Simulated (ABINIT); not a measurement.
# SbAs (R3m) in ABINIT: a series of runs

Runs on SbAs. Level: PBEsol. Tasks: relaxation of cell and atoms, single point.

Everything below comes from runs of ABINIT 10.8.3 (patched build). Logs are shortened: lines on timing, memory, paths and dates and some standing lists are left out, and cuts for length are marked. The log counts tension as positive stress, the text compression.

## Step 1: Starting point

It takes space group R3m (No. 160, trigonal). The conventional cell has a = 4.065 Å, b = 4.065 Å, c = 11.150 Å, α = 90.00°, β = 90.00°, γ = 120.00°. Around Sb (site symmetry 3m) lie 3 As at 2.73 Å. Around As (site symmetry 3m) lie 3 Sb at 2.73 Å.

The cell is a database's computed one.

## Step 2: Relaxation of cell and atoms, PBEsol

Input file run.abi:

```
# Pseudopotentials
pp_dirpath "./"
pseudos "Sb.upf, As.upf"

# Structure
acell 3*1.0
rprim
     3.8412729801     2.2177599891     7.0233453433
    -3.8412729801     2.2177599891     7.0233453433
     0.0000000000    -4.4355199781     7.0233453433
ntypat 2
znucl 51 33
natom 2
typat 1 2
chkprim 0
chksymtnons 0
tolsym 1.0e-6
xred
   0.7709015900   0.7709015900   0.7709015900
   0.2291004100   0.2291004100   0.2291004100

# Plane-wave basis
ecut 42.0
ecutsm 0.5

# k points
kptopt 1
ngkpt 6 6 6
nshiftk 1
shiftk 0.0 0.0 0.0

# Exchange and correlation
ixc -116133

# Bands and occupations
nband 19
occopt 3
tsmear 0.05 eV

# SCF cycle
nstep 80
tolvrs 1.0e-12

# Output
iomode 3
prteig 0
prtebands 0
prtwf 0
prtden 0

# Relaxation
ionmov 2
optcell 2
ntime 50
tolmxf 2.0e-5
dilatmx 1.08
```

Potentials or basis: PseudoDojo NC SR PBEsol v0.4.1 standard.

Launch:

```
$ mpirun --bind-to none -np 4 abinit run.abi > log 2>&1
```

run.abo:

```text
.Version 10.8.3 of ABINIT
 Symmetries : space group R3 m (#160); Bravais hR (rhombohedral)
================================================================================
 Values of the parameters that define the memory need of the present run
     intxc =       0    ionmov =       2      iscf =       7    lmnmax =       6
     lnmax =       6     mgfft =      54  mpssoang =       3    mqgrid =    3001
     natom =       2  nloc_mem =       1    nspden =       1   nspinor =       1
    nsppol =       1      nsym =       6    n1xccc =    2501    ntypat =       2
    occopt =       3   xclevel =       2
       mpw =        5894          nfft =      157464          nkpt =          32
================================================================================
================================================================================

--------------------------------------------------------------------------------
------------- Echo of variables that govern the present computation ------------
--------------------------------------------------------------------------------
 -outvars: echo values of preprocessed input variables --------
            acell      1.0000000000E+00  1.0000000000E+00  1.0000000000E+00 Bohr
              amu      1.21753000E+02  7.49215900E+01
          chkprim           0
      chksymtnons           0
          dilatmx      1.08000000E+00
             ecut      4.20000000E+01 Hartree
           ecutsm      5.00000000E-01 Hartree
           ionmov           2
              ixc     -116133
         kptrlatt        6    0    0      0    6    0      0    0    6
          kptrlen      4.60952758E+01
            natom           2
            nband          19
            ngfft          54      54      54
             nkpt          32
            nstep          80
             nsym           6
            ntime          50
           ntypat           2
           occopt           3
          optcell           2
           prtden           0
        prtebands           0
           prteig           0
            prtwf           0
            rprim      3.8412729801E+00  2.2177599891E+00  7.0233453433E+00
                      -3.8412729801E+00  2.2177599891E+00  7.0233453433E+00
                       0.0000000000E+00 -4.4355199781E+00  7.0233453433E+00
          spgroup         160
           tolmxf      2.00000000E-05
           tolsym      1.00000000E-06
           tolvrs      1.00000000E-12
           tsmear      1.83746611E-03 Hartree
            typat      1  2
           xangst     -4.5295654999E-17  4.0794705480E-11  8.5953853599E+00
                       7.2014629199E-17  1.2123468678E-11  2.5544198321E+00
            xcart     -8.5596382641E-17  7.7090820744E-11  1.6242924277E+01
                       1.3608792624E-16  2.2910035497E-11  4.8271538932E+00
             xred      7.7090159000E-01  7.7090159000E-01  7.7090159000E-01
                       2.2910041000E-01  2.2910041000E-01  2.2910041000E-01
            znucl       51.00000   33.00000

================================================================================

 chkinp: Checking input parameters for consistency.

================================================================================
== DATASET  1 ==================================================================

--- !DatasetInfo
iteration_state: {dtset: 1, }
dimensions: {natom: 2, nkpt: 32, mband: 19, nsppol: 1, nspinor: 1, nspden: 1, mpw: 5894, }
cutoff_energies: {ecut:  42.0, pawecutdg:  -1.0, }
electrons: {nelect:   3.00000000E+01, charge:   0.00000000E+00, occopt:   3.00000000E+00, tsmear:   1.83746611E-03, }
meta: {optdriver: 0, ionmov: 2, optcell: 2, iscf: 7, paral_kgb: 0, }
...

 Real(R)+Recip(G) space primitive vectors, cartesian coordinates (Bohr,Bohr^-1):
 R(1)=  3.8412730  2.2177600  7.0233453  G(1)=  0.1301652  0.0751509  0.0474608
 R(2)= -3.8412730  2.2177600  7.0233453  G(2)= -0.1301652  0.0751509  0.0474608
 R(3)=  0.0000000 -4.4355200  7.0233453  G(3)=  0.0000000 -0.1503018  0.0474608
 Unit cell volume ucvol=  3.5899218E+02 bohr^3
 Angles (23,13,12)=  5.50881542E+01  5.50881542E+01  5.50881542E+01 degrees

 getcut: wavevector=  0.0000  0.0000  0.0000  ngfft=  54  54  54
         ecut(hartree)=     48.989   => boxcut(ratio)=   2.06388

--- Pseudopotential description ------------------------------------------------
- pspini: atom type   1  psp file is ./Sb.upf
  51.00000  15.00000  180301                  znucl, zion, pspdat
12 -116133 2 -1 1434                          pspcod,pspxc,lmax,lloc,mmax
     nproj     2     2     2

- pspini: atom type   2  psp file is ./As.upf
  33.00000  15.00000  180301                  znucl, zion, pspdat
12 -116133 2 -1 1342                          pspcod,pspxc,lmax,lloc,mmax
     nproj     2     2     2

   1.65443890E+03                                ecore*ucvol(ha*bohr**3)
--------------------------------------------------------------------------------

================================================================================

=== [ionmov= 2] Broyden-Fletcher-Goldfarb-Shanno method (forces)
================================================================================

--- Iteration: ( 1/50) Internal Cycle: (1/1)
--------------------------------------------------------------------------------

---SELF-CONSISTENT-FIELD CONVERGENCE--------------------------------------------
[... 897 lines left out ...]
 Difference of energy with previous step (new-old):
           Absolute (Ha)=-6.43621E-06
           Relative     =-3.27180E-08

--- Iteration: (10/50) Internal Cycle: (1/1)
--------------------------------------------------------------------------------

---SELF-CONSISTENT-FIELD CONVERGENCE--------------------------------------------

--- !BeginCycle
iteration_state: {dtset: 1, itime: 10, icycle: 1, }
solver: {iscf: 7, nstep: 80, nline: 4, wfoptalg: 0, }
tolerances: {tolvrs: 1.00E-12, }
...
[... 86 lines left out ...]
 Difference of energy with previous step (new-old):
           Absolute (Ha)=-1.47666E-06
           Relative     =-7.50648E-09

--- Iteration: (11/50) Internal Cycle: (1/1)
--------------------------------------------------------------------------------

---SELF-CONSISTENT-FIELD CONVERGENCE--------------------------------------------

--- !BeginCycle
iteration_state: {dtset: 1, itime: 11, icycle: 1, }
solver: {iscf: 7, nstep: 80, nline: 4, wfoptalg: 0, }
tolerances: {tolvrs: 1.00E-12, }
...
[... 85 lines left out ...]
 Difference of energy with previous step (new-old):
           Absolute (Ha)=-8.37576E-08
           Relative     =-4.25776E-10

 At Broyd/MD step  11, gradients are converged :
  max grad (force/stress) = 1.3865E-05 < tolmxf= 2.0000E-05 ha/bohr (free atoms)

================================================================================

 ----iterations are completed or convergence reached----

 Mean square residual over all n,k,spin=   45.335E-15; max=  25.014E-12
 reduced coordinates (array xred) for    2 atoms
       0.767445010687      0.767445010687      0.767445010687
       0.232556989313      0.232556989313      0.232556989313
 rms dE/dt=  6.2814E-06; max dE/dt=  6.1395E-06; dE/dt below (all hartree)
    1      -0.000006420157     -0.000006420157     -0.000006420157
    2       0.000006139501      0.000006139501      0.000006139501

 cartesian coordinates (angstrom) at end:
    1      0.00000000000000     0.00000000003868     8.14920543124477
    2      0.00000000000000     0.00000000001172     2.46943384084758

 cartesian forces (hartree/bohr) at end:
    1     -0.00000000000000     0.00000000000000     0.00000093886291
    2      0.00000000000000    -0.00000000000000    -0.00000093886291
 frms,max,avg= 5.4205275E-07 9.3886291E-07   0.000E+00  0.000E+00  2.098E-08 h/b

 cartesian forces (eV/Angstrom) at end:
    1     -0.00000000000000     0.00000000000000     0.00004827827189
    2      0.00000000000000    -0.00000000000000    -0.00004827827189
 frms,max,avg= 2.7873473E-05 4.8278272E-05   0.000E+00  0.000E+00  1.079E-06 e/A
 length scales=  8.018929746055  8.018929746055  8.018929746008 bohr
              =  4.243434874565  4.243434874565  4.243434874541 angstroms
 Fermi (or HOMO) energy (hartree) =   0.24053   Average Vxc (hartree)=  -0.39370
 Eigenvalues (hartree) for nkpt=  32  k points:
 kpt#   1, nband= 19, wtk=  0.00463, kpt=  0.0000  0.0000  0.0000 (reduced coord)
  -1.08354   -1.08354   -1.08301   -1.08301   -1.08275   -0.83974   -0.83974   -0.83885
  -0.83885   -0.83864   -0.27045    0.04792    0.16006    0.16924    0.16924    0.32505
   0.35371    0.35371    0.45155
      occupation numbers for kpt#   1
   2.00000    2.00000    2.00000    2.00000    2.00000    2.00000    2.00000    2.00000
   2.00000    2.00000    2.00000    2.00000    2.00000    2.00000    2.00000    0.00000
   0.00000    0.00000    0.00000
 prteigrs : prtvol=0 or 1, do not print more k-points.

--- !EnergyTerms
iteration_state     : {dtset: 1, itime: 11, icycle: 1, }
comment             : Components of total free energy in Hartree
kinetic             :  1.29351785594024E+02
hartree             :  5.18515283784302E+01
xc                  : -4.60185796576878E+01
Ewald energy        : -1.14504641104125E+02
psp_core            :  4.86633163828391E+00
local_psp           : -1.50842165712881E+02
non_local_psp       : -7.14219667108808E+01
internal            : -1.96717707574837E+02
'-kT*entropy'       : -7.83219914595436E-05
total_energy        : -1.96717785896829E+02
total_energy_eV     : -5.35296365349280E+03
band_energy         : -1.90115361435909E+01
...

 rms coord change=  3.4566E-03   atom, delta coord (reduced):
     1       -0.003456579313     -0.003456579313     -0.003456579313
     2        0.003456579313      0.003456579313      0.003456579313

 Cartesian components of stress tensor (hartree/bohr^3)
  sigma(1 1)=  1.38650848E-07  sigma(3 2)= -6.79338221E-14
  sigma(2 2)=  1.38651170E-07  sigma(3 1)=  0.00000000E+00
  sigma(3 3)= -1.29245562E-08  sigma(2 1)=  0.00000000E+00

-Cartesian components of stress tensor (GPa)         [Pressure= -2.5928E-03 GPa]
- sigma(1 1)=  4.07924879E-03  sigma(3 2)= -1.99868205E-09
- sigma(2 2)=  4.07925825E-03  sigma(3 1)=  0.00000000E+00
- sigma(3 3)= -3.80253572E-04  sigma(2 1)=  0.00000000E+00

== END DATASET(S) ==============================================================
================================================================================

 -outvars: echo values of variables after computation  --------
            acell      8.0189297461E+00  8.0189297461E+00  8.0189297460E+00 Bohr
           etotal     -1.9671778590E+02
            fcart     -6.8636503846E-23  1.5738546013E-22  9.3886290900E-07
                       6.8636503846E-23 -1.5738546013E-22 -9.3886290900E-07
            rprim      4.7768322457E-01  2.7579053829E-01  8.3412128372E-01
                      -4.7768322457E-01  2.7579053829E-01  8.3412128372E-01
                       0.0000000000E+00 -5.5158107658E-01  8.3412128372E-01
           strten      1.3865084838E-07  1.3865116984E-07 -1.2924556212E-08
                      -6.7933822084E-14  0.0000000000E+00  0.0000000000E+00
           xangst      1.4143295292E-16  3.8677333920E-11  8.1492054312E+00
                       6.8795788012E-16  1.1720172764E-11  2.4694338408E+00
             xred      7.6744501069E-01  7.6744501069E-01  7.6744501069E-01
                       2.3255698931E-01  2.3255698931E-01  2.3255698931E-01
 Calculation completed.
```

Wall time 7.8 min (4 MPI ranks of Arm Neoverse V1, shared host); peak memory 0.48 GiB.

Results:

```
Free energy                            : -5352.9637 eV
Relaxed volume                         : 25.19 Å³/atom
Relaxed cell                           : a = 4.243 Å, b = 4.243 Å, c = 4.243 Å, α = 57.07°, β = 57.07°, γ = 57.07°
Space group after relaxing (to 0.05 Å) : R3m (No. 160)
Energy gained by relaxing              : 12.7 meV/atom
Ionic steps                            : 11
Pressure after relaxing                : 0.0 GPa
Band gap on the k mesh                 : none (metal or under the smearing width)
```

The path:
| step | energy change (eV) | largest force (eV/Å) | pressure (GPa) | volume (Å³) |
| --- | --- | --- | --- | --- |
| 1 | 0.0000 | 0.0660 | -1.76 | 53.20 |
| 2 | -0.0033 | 0.0914 | -1.48 | 52.91 |
| 3 | -0.0140 | 0.2316 | 0.47 | 51.07 |
| 4 | -0.0155 | 0.2114 | 0.49 | 50.95 |
| 5 | -0.0243 | 0.0248 | 0.23 | 50.23 |
| 6 | -0.0245 | 0.0443 | 0.05 | 50.32 |
| 7 | -0.0248 | 0.0521 | -0.06 | 50.37 |
| 8 | -0.0251 | 0.0439 | -0.14 | 50.42 |
| 9 | -0.0253 | 0.0204 | -0.10 | 50.42 |
| 10 | -0.0253 | 0.0033 | -0.03 | 50.39 |
| 11 | -0.0253 | 0.0000 | 0.00 | 50.38 |

Final structure:
```
CELL_PARAMETERS angstrom
2.02702 1.17030 3.53954
-2.02702 1.17030 3.53954
0.00000 -2.34060 3.53954
ATOMIC_POSITIONS crystal
Sb 0.76745 0.76745 0.76745
As 0.23256 0.23256 0.23256
```

## Step 3: Single point, PBEsol (cell relaxed)

Input file run.abi:

```
# Pseudopotentials
pp_dirpath "./"
pseudos "Sb.upf, As.upf"

# Structure
acell 8.0189297548 8.0189297548 8.0189297522
rprim
     0.4776832251     0.2757905382     0.8341212834
    -0.4776832251     0.2757905382     0.8341212834
     0.0000000000    -0.5515810766     0.8341212837
ntypat 2
znucl 51 33
natom 2
typat 1 2
xcart
     0.0000000000     0.0000000000     8.1492054356
     0.0000000000     0.0000000000     2.4694338517 Angstrom
chkprim 0
chksymtnons 0
tolsym 1.0e-6

# Plane-wave basis
ecut 1142.878222 eV

# k points
kptopt 1
ngkpt 6 6 6
nshiftk 1
shiftk 0.0 0.0 0.0

# Exchange and correlation
ixc -116133

# Bands and occupations
nband 19
occopt 3
tsmear 0.05 eV

# SCF cycle
nstep 100
tolvrs 1.0e-10

# Output
iomode 3
prtwf 0
prtden 0
prteig 0
prtebands 0
enunit 1
```

Potentials or basis: PseudoDojo NC SR PBEsol v0.4.1 standard.

Launch:

```
$ mpirun --bind-to none -np 4 abinit run.abi > log 2>&1
```

It took 30 s on 4 MPI ranks of Arm Neoverse V1, shared host; peak memory 0.36 GiB.

It converged, with:

```yaml
Free_energy: -5352.9637 eV
Pressure: 0.0 GPa
Band_gap_on_the_k_mesh: none (metal or under the smearing width)
Valence_electrons_inside_the_program's_atomic_spheres: Sb 11.19; As 12.29
```

Levels at points of the mesh, in eV from the Fermi level:
```
           k point  band 11  band 12  band 13  band 14  band 15  band 16  band 17  band 18  band 19
(0.00, 0.00, 0.00)   -13.90    -5.24    -2.19    -1.94    -1.94     2.30     3.08     3.08     5.75
(0.50, 0.00, 0.00)   -11.58   -10.14    -2.17    -2.04    -0.49    -0.17     0.44     0.69     8.25
(0.50, 0.50, 0.00)   -11.42    -8.49    -5.89    -4.03    -3.95     1.59     5.36     6.00     7.10
(0.50, 0.50, 0.50)   -12.31    -9.60    -1.52    -1.52    -0.67     0.32     0.32     1.31     7.63
```
